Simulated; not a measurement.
Input of a run:

The input input.yaml:

```yaml
crystal:
  lattice:
    - [2.971, 0.0, 0.0]
    - [0.0, 2.971, 0.0]
    - [0.0, 0.0, 3.825]
  atoms:
    - { symbol: Hg, position: [0.013103, -0.00948, 0.000451] }
    - { symbol: Pt, position: [0.504818, 0.490355, 0.522486] }
kpoints:
  mp_grid: { grid: [9, 9, 7] }
scf:
  occupations: { method: fermi_dirac, width: 0.05 }
hamiltonian:
  xc: pbe
  pseudopotentials: { kind: all_electron, lapw: { basis_error: 0.001 } }
output:
  forces: true
  stress: true
  eigenvalues: true
  populations: true
```

Potentials or basis: all-electron LAPW, scalar-relativistic.

Launch:

```console
$ dft run input.yaml --threads 1 --pin off --max-ram 3072MiB --backend cpu --events-out ev --progress --plain --runs-dir out
```

Q: What does it give for the largest force?

A: 0.852 eV/Å.

Q: Predict the pressure.

A: 12.8 GPa.

Q: What does it give for the band gap on the k mesh?

A: None (metal or under the smearing width).

Stress tensor (GPa, compression positive):
```
12.78  0.00 -0.29
 0.00 12.82 -0.01
-0.29 -0.01 12.85
```

Spin-orbit coupling is left out, which matters for the levels of Hg, Pt.

Time and hardware: the PBE single point behind this (2 atoms in its input) took 4.4 min of wall time on one thread of Arm Neoverse V2, with a peak memory of 1.1 GiB. The host was shared, so the time is rough. The program was a development build.
